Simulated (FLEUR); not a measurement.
# IrRu (P-6m2) in FLEUR: notebook

The runs below take IrRu through band structure, equation of state, with LDA.

Everything below comes from runs of FLEUR MaX-R8.1 (later development tree). Logs are shortened: lines on timing, memory, paths and dates and some standing lists are left out, and cuts for length are marked.

### Step 1. Starting point

Symmetry: P-6m2, No. 187, hexagonal system. The conventional cell has a = 2.725 Å, b = 2.725 Å, c = 4.331 Å, α = 90.00°, β = 90.00°, γ = 120.00°. Ir (site symmetry -6m2) has 6 Ru at 2.68 Å and 6 Ir at 2.72 Å as nearest neighbours. Around Ru (site symmetry -6m2) lie 6 Ir at 2.68 Å and 6 Ru at 2.72 Å.

The cell comes from a database or a generator and needn't be the stable form of this composition.

### Step 2. Band structure, LDA

The input, inp.xml:

```xml
<?xml version="1.0" encoding="UTF-8" standalone="no"?>
<fleurInput fleurInputVersion="0.39">
   <comment>
      IrRu                                                                                                
   </comment>
   <calculationSetup>
      <cutoffs Kmax="4.28" Gmax="13.3" GmaxXC="13.3" numbands="0"/>
      <scfLoop itmax="60" minDistance="0.00001" maxIterBroyd="15" imix="Anderson" alpha="0.05" precondParam="0.0" spinf="2.0" sdNocoIR="T"/>
      <coreElectrons ctail="T" frcor="F" kcrel="0" coretail_lmax="0"/>
      <xcFunctional name="vwn" relativisticCorrections="F"/>
      <magnetism jspins="1"/>
      <soc l_soc="F" theta="0.0" phi="0.0" spav="F"/>
      <expertModes spex="0" secvar="F"/>
      <geometryOptimization l_f="F" forcealpha="1.0" forcemix="BFGS" epsdisp="0.00001" epsforce="0.00001"/>
      <ldaU l_linMix="F" mixParam="0.05" spinf="1.0"/>
   </calculationSetup>
   <cell>
      <bzIntegration valenceElectrons="47.0" mode="hist" fermiSmearingEnergy="0.00183747">
         <kPointListSelection listName="default-1"/>
         <!-- k-points included here -->
         <xi:include xmlns:xi="http://www.w3.org/2001/XInclude" href="kpts.xml"> </xi:include>
      </bzIntegration>
      <!-- symmetry operations included here -->
      <xi:include xmlns:xi="http://www.w3.org/2001/XInclude" href="sym.xml"> </xi:include>
      <bulkLattice scale="1.0">
         <bravaisMatrix>
[... 34 lines left out ...]
         </electronConfig>
         <energyParameters s="5" p="5" d="4" f="4"/>
         <lo type="SCLO" l="0" n="4" eDeriv="0"/>
         <lo type="SCLO" l="1" n="4" eDeriv="0"/>
         <lo type="SCLO" l="1" n="4" eDeriv="1"/>
         <lo type="SCLO" l="2" n="4" eDeriv="2"/>
         <lo type="SCLO" l="3" n="4" eDeriv="2"/>
      </species>
   </atomSpecies>
   <atomGroups>
      <atomGroup species="Iridium (Ir)">
         <relPos label="                   1">.0000000000 .0000000000 1.000/2.000</relPos>
         <force calculate="T" relaxXYZ="TTT"/>
      </atomGroup>
      <atomGroup species="Ruthenium (Ru)">
         <relPos label="                   2">-1.000/3.000 1.000/3.000 .0000000000</relPos>
         <force calculate="T" relaxXYZ="TTT"/>
      </atomGroup>
   </atomGroups>
   <output dos="F" band="F" slice="F">
      <checks vchk="F" cdinf="F"/>
      <bandDOS minEnergy="-.5*Htr" maxEnergy="0.5*Htr" sigma="0.015" storeEVData="T"/>
      <vacuumDOS vacdos="F" integ="F" star="F" nstars="0" locx1="0.0" locy1="0.0" locx2="0.0" locy2="0.0" nstm="0" tworkf="0.0"/>
      <unfoldingBand unfoldBand="F" supercellX="1" supercellY="1" supercellZ="1"/>
      <plotting iplot="0" polar="F">
         <plot TwoD="T" vec1="  1.0  0.0  0.0" vec2="  0.0  1.0  0.0" vec3="  0.0  0.0  1.0" zero="  0.0  0.0  0.0" file="plot"/>
      </plotting>
      <chargeDensitySlicing numkpt="0" minEigenval="0.0" maxEigenval="0.0" nnne="0" pallst="F"/>
      <specialOutput eonly="F"/>
      <moessbauerParams electricFieldGradient="T" isomerShift="T" coreHyperfine="T" valenceHyperfine="T"/>
      <magneticCircularDichroism mcd="F" energyLo="-10.0" energyUp="0.0"/>
   </output>
  <!-- We include the file relax.xml here to enable relaxations (see documentation) -->
  <xi:include xmlns:xi="http://www.w3.org/2001/XInclude" href="relax.xml"> <xi:fallback/> </xi:include>
</fleurInput>
```

The input, crystal.txt:

```
IrRu
&input cartesian=F /
2.7249110840  0.0000000000  0.0000000000
-1.3624555420  2.3598422218  0.0000000000
0.0000000000  0.0000000000  4.3306976446
1.8897261246
1.0 1.0 1.0

2
77 0.0000000000  0.0000000000  0.5000000000
44 0.6666666667  0.3333333333  0.0000000000

&kpt div1=11 div2=11 div3=6 gamma=T /
```

The input, inp.xml (bands):

```
<?xml version="1.0" encoding="UTF-8" standalone="no"?>
<fleurInput fleurInputVersion="0.39">
   <comment>
      IrRu                                                                                                
   </comment>
   <calculationSetup>
      <cutoffs Kmax="4.28" Gmax="13.3" GmaxXC="13.3" numbands="0"/>
      <scfLoop itmax="60" minDistance="0.00001" maxIterBroyd="15" imix="Anderson" alpha="0.05" precondParam="0.0" spinf="2.0" sdNocoIR="T"/>
      <coreElectrons ctail="T" frcor="F" kcrel="0" coretail_lmax="0"/>
      <xcFunctional name="vwn" relativisticCorrections="F"/>
      <magnetism jspins="1"/>
      <soc l_soc="F" theta="0.0" phi="0.0" spav="F"/>
      <expertModes spex="0" secvar="F"/>
      <geometryOptimization l_f="F" forcealpha="1.0" forcemix="BFGS" epsdisp="0.00001" epsforce="0.00001"/>
      <ldaU l_linMix="F" mixParam="0.05" spinf="1.0"/>
   </calculationSetup>
   <cell>
      <bzIntegration valenceElectrons="47.0" mode="hist" fermiSmearingEnergy="0.00183747">
         <kPointListSelection listName="path-1"/>
         <!-- k-points included here -->
         <xi:include xmlns:xi="http://www.w3.org/2001/XInclude" href="kpts.xml"> </xi:include>
      </bzIntegration>
      <!-- symmetry operations included here -->
      <xi:include xmlns:xi="http://www.w3.org/2001/XInclude" href="sym.xml"> </xi:include>
      <bulkLattice scale="1.0">
[... 35 lines left out ...]
         </electronConfig>
         <energyParameters s="5" p="5" d="4" f="4"/>
         <lo type="SCLO" l="0" n="4" eDeriv="0"/>
         <lo type="SCLO" l="1" n="4" eDeriv="0"/>
         <lo type="SCLO" l="1" n="4" eDeriv="1"/>
         <lo type="SCLO" l="2" n="4" eDeriv="2"/>
         <lo type="SCLO" l="3" n="4" eDeriv="2"/>
      </species>
   </atomSpecies>
   <atomGroups>
      <atomGroup species="Iridium (Ir)">
         <relPos label="                   1">.0000000000 .0000000000 1.000/2.000</relPos>
         <force calculate="T" relaxXYZ="TTT"/>
      </atomGroup>
      <atomGroup species="Ruthenium (Ru)">
         <relPos label="                   2">-1.000/3.000 1.000/3.000 .0000000000</relPos>
         <force calculate="T" relaxXYZ="TTT"/>
      </atomGroup>
   </atomGroups>
   <output dos="F" band="T" slice="F">
      <checks vchk="F" cdinf="F"/>
      <bandDOS minEnergy="-.5*Htr" maxEnergy="0.5*Htr" sigma="0.015" storeEVData="T"/>
      <vacuumDOS vacdos="F" integ="F" star="F" nstars="0" locx1="0.0" locy1="0.0" locx2="0.0" locy2="0.0" nstm="0" tworkf="0.0"/>
      <unfoldingBand unfoldBand="F" supercellX="1" supercellY="1" supercellZ="1"/>
      <plotting iplot="0" polar="F">
         <plot TwoD="T" vec1="  1.0  0.0  0.0" vec2="  0.0  1.0  0.0" vec3="  0.0  0.0  1.0" zero="  0.0  0.0  0.0" file="plot"/>
      </plotting>
      <chargeDensitySlicing numkpt="0" minEigenval="0.0" maxEigenval="0.0" nnne="0" pallst="F"/>
      <specialOutput eonly="F"/>
      <moessbauerParams electricFieldGradient="T" isomerShift="T" coreHyperfine="T" valenceHyperfine="T"/>
      <magneticCircularDichroism mcd="F" energyLo="-10.0" energyUp="0.0"/>
   </output>
  <!-- We include the file relax.xml here to enable relaxations (see documentation) -->
  <xi:include xmlns:xi="http://www.w3.org/2001/XInclude" href="relax.xml"> <xi:fallback/> </xi:include>
</fleurInput>
```

Potentials or basis: all-electron, FLAPW.

The run is started by

```sh
> inpgen -f crystal.txt -profile fastHighL
> # inp.xml edited to the form shown
> fleur_MPI
> fleur_MPI   # second run, on inp.xml (bands)
```

The log of the run:

```text
Welcome to FLEUR        (www.flapw.de)
      MaX-Release 8.1          (www.max-centre.eu)

 ========== k-point set info ==========
 Selected k-point list: default-1
 k-point list type: mesh
 11 x 11 x 6
 Number of k points: 64

 ------------Calculation Setup---------------------------
 Number of MPI-tasks      :            1
 Number of PE/node        :            1
 Number of OMP-threads    :            1
 Most efficient MPI parallelization for:
           1           2           4           8          16          32          64
 Additional eigenvalue parallelization possible
 Number of basis functions:          362
 Approximate size of matrices (H+S) per k-point:         0.004 GB
 --------------------------------------------------------
 Iteration:     1   Distance:      23.87595770 me/bohr^3
 Iteration:     2   Distance:      17.68117517 me/bohr^3
 Iteration:     3   Distance:      12.17547335 me/bohr^3
 Iteration:     4   Distance:       7.36591173 me/bohr^3
 Iteration:     5   Distance:       5.06540800 me/bohr^3
 Iteration:     6   Distance:       7.35425377 me/bohr^3
 Iteration:     7   Distance:       1.21205766 me/bohr^3
 Iteration:     8   Distance:       1.23836946 me/bohr^3
 Iteration:     9   Distance:       0.29259261 me/bohr^3
 Iteration:    10   Distance:       0.24887423 me/bohr^3
 Iteration:    11   Distance:       0.05457077 me/bohr^3
 Iteration:    12   Distance:       0.03051441 me/bohr^3
 Iteration:    13   Distance:       0.01404084 me/bohr^3
 Iteration:    14   Distance:       0.00111275 me/bohr^3
 Iteration:    15   Distance:       0.00142430 me/bohr^3
 Iteration:    16   Distance:       0.00092670 me/bohr^3
 Iteration:    17   Distance:       0.00076091 me/bohr^3
 Iteration:    18   Distance:       0.00018803 me/bohr^3
 Iteration:    19   Distance:       0.00004791 me/bohr^3
 Iteration:    20   Distance:       0.00002054 me/bohr^3
 Iteration:    21   Distance:       0.00000735 me/bohr^3

 ********************************************************************
 Run finished successfully
 Stop message:
   all done
 ********************************************************************
```

It took 83 s on 1 thread of Arm Neoverse V2, shared host; peak memory 0.07 GiB.

What came out:

| Quantity | Value |
| --- | --- |
| Free energy | -608870.5953 eV |
| Band gap along the path | none (metal or under the smearing width) |
| Valence electrons inside the program's atomic spheres | Ir 29.15; Ru 14.01 (radii Ir 2.4, Ru 2.29 bohr) |

Levels at the corners of the path, in eV from the Fermi level:
```csv
point,band 19,band 20,band 21,band 22,band 23,band 24,band 25,band 26,band 27,band 28
Γ,-3.62,-3.18,-2.40,-2.40,-2.11,-2.11,0.17,0.63,0.63,8.65
M,-3.79,-2.86,-2.78,-2.30,0.83,1.38,1.41,3.31,4.96,9.28
K,-4.68,-4.03,-3.29,-1.74,0.41,0.43,0.86,4.56,6.33,6.46
Γ,-3.62,-3.18,-2.40,-2.40,-2.11,-2.11,0.17,0.63,0.63,8.65
A,-3.90,-3.90,-3.35,-3.19,-3.19,-0.19,-0.19,0.07,0.07,13.52
L,-4.96,-2.08,-1.45,-0.61,-0.16,0.98,1.36,2.27,2.83,7.74
H,-4.98,-4.05,-3.05,-1.98,-1.70,0.48,0.76,7.55,7.62,7.80
A,-3.90,-3.90,-3.35,-3.19,-3.19,-0.19,-0.19,0.07,0.07,13.52
L,-4.96,-2.08,-1.45,-0.61,-0.16,0.98,1.36,2.27,2.83,7.74
M,-3.79,-2.86,-2.78,-2.30,0.83,1.38,1.41,3.31,4.96,9.28
K,-4.68,-4.03,-3.29,-1.74,0.41,0.43,0.86,4.56,6.33,6.46
H,-4.98,-4.05,-3.05,-1.98,-1.70,0.48,0.76,7.55,7.62,7.80
```

Core levels (eV from the Fermi level):
| atom | levels |
| --- | --- |
| 1 Ir | 1s1/2 -75955.1, 2s1/2 -13274.8, 2p1/2 -12718.9, 2p3/2 -11092.9, 3s1/2 -3100.6, 3p1/2 -2851.3, 3p3/2 -2495.3, 4s1/2 -656.9, 3d3/2 -2077.9, 3d5/2 -2000.9, 4p1/2 -551.8, 4p3/2 -467.3, 4d3/2 -294.7, 4d5/2 -279.0 |
| 2 Ru | 1s1/2 -21894.0, 2s1/2 -3145.5, 2p1/2 -2908.2, 2p3/2 -2777.5, 3s1/2 -550.8, 3p1/2 -458.7, 3p3/2 -436.5, 3d3/2 -272.8, 3d5/2 -268.4 |

Caveat: spin-orbit coupling is left out, which moves the levels of the heavy elements.

### Step 3. Equation of state, LDA, 13.09 Å³/atom (volume scaled by 0.94)

Changes to inp.xml since step 2:

```diff
@@ -6,3 +6,3 @@
    <calculationSetup>
-      <cutoffs Kmax="4.28" Gmax="13.3" GmaxXC="13.3" numbands="0"/>
+      <cutoffs Kmax="4.41" Gmax="13.7" GmaxXC="13.7" numbands="0"/>
       <scfLoop itmax="60" minDistance="0.00001" maxIterBroyd="15" imix="Anderson" alpha="0.05" precondParam="0.0" spinf="2.0" sdNocoIR="T"/>
@@ -24,3 +24,3 @@
       <xi:include xmlns:xi="http://www.w3.org/2001/XInclude" href="sym.xml"> </xi:include>
-      <bulkLattice scale="1.0">
+      <bulkLattice scale="0.9795861087">
          <bravaisMatrix>
@@ -34,3 +34,3 @@
       <species name="Iridium (Ir)" element="Ir" atomicNumber="77">
-         <mtSphere radius="2.4" gridPoints="793" logIncrement="0.017"/>
+         <mtSphere radius="2.33" gridPoints="793" logIncrement="0.017"/>
          <atomicCutoffs lmax="10" lnonsphr="10"/>
@@ -52,3 +52,3 @@
       <species name="Ruthenium (Ru)" element="Ru" atomicNumber="44">
-         <mtSphere radius="2.29" gridPoints="757" logIncrement="0.017"/>
+         <mtSphere radius="2.22" gridPoints="757" logIncrement="0.017"/>
          <atomicCutoffs lmax="9" lnonsphr="9"/>
```

Potentials or basis: all-electron, FLAPW.

The run is started by

```sh
> inpgen -f crystal.txt -profile fastHighL
> # inp.xml edited to the form shown
> fleur_MPI
```

The log of the run:

```text
Welcome to FLEUR        (www.flapw.de)
      MaX-Release 8.1          (www.max-centre.eu)

 ========== k-point set info ==========
 Selected k-point list: default-1
 k-point list type: mesh
 11 x 11 x 6
 Number of k points: 64

 ------------Calculation Setup---------------------------
 Number of MPI-tasks      :            1
 Number of PE/node        :            1
 Number of OMP-threads    :            1
 Most efficient MPI parallelization for:
           1           2           4           8          16          32          64
 Additional eigenvalue parallelization possible
 Number of basis functions:          367
 Approximate size of matrices (H+S) per k-point:         0.004 GB
 --------------------------------------------------------
 Iteration:     1   Distance:      22.81386788 me/bohr^3
 Iteration:     2   Distance:      17.49603366 me/bohr^3
 Iteration:     3   Distance:      11.25608738 me/bohr^3
 Iteration:     4   Distance:       6.42179084 me/bohr^3
 Iteration:     5   Distance:       4.79619781 me/bohr^3
 Iteration:     6   Distance:       1.92806988 me/bohr^3
 Iteration:     7   Distance:       1.56381095 me/bohr^3
 Iteration:     8   Distance:       0.28634077 me/bohr^3
 Iteration:     9   Distance:       0.22194786 me/bohr^3
 Iteration:    10   Distance:       0.03927199 me/bohr^3
 Iteration:    11   Distance:       0.05714547 me/bohr^3
 Iteration:    12   Distance:       0.00564265 me/bohr^3
 Iteration:    13   Distance:       0.00488052 me/bohr^3
 Iteration:    14   Distance:       0.00102610 me/bohr^3
 Iteration:    15   Distance:       0.00013406 me/bohr^3
 Iteration:    16   Distance:       0.00010564 me/bohr^3
 Iteration:    17   Distance:       0.00007476 me/bohr^3
 Iteration:    18   Distance:       0.00002384 me/bohr^3
 Iteration:    19   Distance:       0.00000402 me/bohr^3

 ********************************************************************
 Run finished successfully
 Stop message:
   all done
 ********************************************************************
```

Wall time 75 s (1 thread of Arm Neoverse V2, shared host); peak memory 0.09 GiB.

What came out:

```
Free energy                                           : -608870.6030 eV
Band gap on the k mesh                                : none (metal or under the smearing width)
Valence electrons inside the program's atomic spheres : Ir 28.97; Ru 13.84 (radii Ir 2.33, Ru 2.22 bohr)
```

### Step 4. Equation of state, LDA, 13.37 Å³/atom (volume scaled by 0.96)

Changes to inp.xml since step 3:

```diff
@@ -24,3 +24,3 @@
       <xi:include xmlns:xi="http://www.w3.org/2001/XInclude" href="sym.xml"> </xi:include>
-      <bulkLattice scale="0.9795861087">
+      <bulkLattice scale="0.9864848297">
          <bravaisMatrix>
```

The run is started by

```sh
> inpgen -f crystal.txt -profile fastHighL
> # inp.xml edited to the form shown
> fleur_MPI
```

Wall time 79 s (1 thread of Arm Neoverse V2, shared host); peak memory 0.09 GiB.

The run converged. Its results:

- Free energy: -608870.6279 eV
- Band gap on the k mesh: none (metal or under the smearing width)
- Valence electrons inside the program's atomic spheres: Ir 28.92; Ru 13.80 (radii Ir 2.33, Ru 2.22 bohr)

### Step 5. Equation of state, LDA, 13.92 Å³/atom

Changes to inp.xml since step 4:

```diff
@@ -24,3 +24,3 @@
       <xi:include xmlns:xi="http://www.w3.org/2001/XInclude" href="sym.xml"> </xi:include>
-      <bulkLattice scale="0.9864848297">
+      <bulkLattice scale="1.0000000000">
          <bravaisMatrix>
```

The run is started by

```sh
> inpgen -f crystal.txt -profile fastHighL
> # inp.xml edited to the form shown
> fleur_MPI
```

It took 98 s on 1 thread of Arm Neoverse V2, shared host; peak memory 0.09 GiB.

It converged, with:

```yaml
Free_energy: -608870.5939 eV
Band_gap_on_the_k_mesh: none (metal or under the smearing width)
Valence_electrons_inside_the_program's_atomic_spheres: Ir 28.84; Ru 13.74 (radii Ir 2.33, Ru 2.22 bohr)
```

### Step 6. Equation of state, LDA, 14.48 Å³/atom (volume scaled by 1.04)

Changes to inp.xml since step 5:

```diff
@@ -24,3 +24,3 @@
       <xi:include xmlns:xi="http://www.w3.org/2001/XInclude" href="sym.xml"> </xi:include>
-      <bulkLattice scale="1.0000000000">
+      <bulkLattice scale="1.0131594038">
          <bravaisMatrix>
```

Potentials or basis: all-electron, FLAPW.

The run is started by

```sh
> inpgen -f crystal.txt -profile fastHighL
> # inp.xml edited to the form shown
> fleur_MPI
```

Run time: 1.7 min. Hardware: 1 thread of Arm Neoverse V2, shared host; peak memory 0.09 GiB.

It converged, with:

| Quantity | Value |
| --- | --- |
| Free energy | -608870.4682 eV |
| Band gap on the k mesh | none (metal or under the smearing width) |
| Valence electrons inside the program's atomic spheres | Ir 28.78; Ru 13.68 (radii Ir 2.33, Ru 2.22 bohr) |

### Step 7. Equation of state, LDA, 14.76 Å³/atom (volume scaled by 1.06)

Changes to inp.xml since step 6:

```diff
@@ -24,3 +24,3 @@
       <xi:include xmlns:xi="http://www.w3.org/2001/XInclude" href="sym.xml"> </xi:include>
-      <bulkLattice scale="1.0131594038">
+      <bulkLattice scale="1.0196128224">
          <bravaisMatrix>
```

The run is started by

```sh
> inpgen -f crystal.txt -profile fastHighL
> # inp.xml edited to the form shown
> fleur_MPI
```

Run time: 1.7 min. Hardware: 1 thread of Arm Neoverse V2, shared host; peak memory 0.09 GiB.

The run converged. Its results:

```yaml
Free_energy: -608870.3776 eV
Band_gap_on_the_k_mesh: none (metal or under the smearing width)
Valence_electrons_inside_the_program's_atomic_spheres: Ir 28.75; Ru 13.65 (radii Ir 2.33, Ru 2.22 bohr)
```

### Step 8. Equation of state, LDA

This step only gathers the single runs of the series.

What came out:

* Equilibrium volume: 13.46 Å³/atom
* Bulk modulus at fixed shape and positions: 388 GPa
* Pressure derivative of the bulk modulus: 4.9 (rough: it moves with the points fitted)

Energy against volume, from the lowest point:
| volume (Å³/atom) | energy (meV/atom) |
| --- | --- |
| 13.089 | 12.46 |
| 13.367 | 0.00 |
| 13.924 | 16.98 |
| 14.481 | 79.83 |
| 14.759 | 125.13 |

Caveat: the cell was scaled at fixed shape and fractional positions, which overstates the stiffness of a crystal with free parameters, most of all of layers and chains. The run has no spin-orbit coupling, so splittings on Ir are missing.
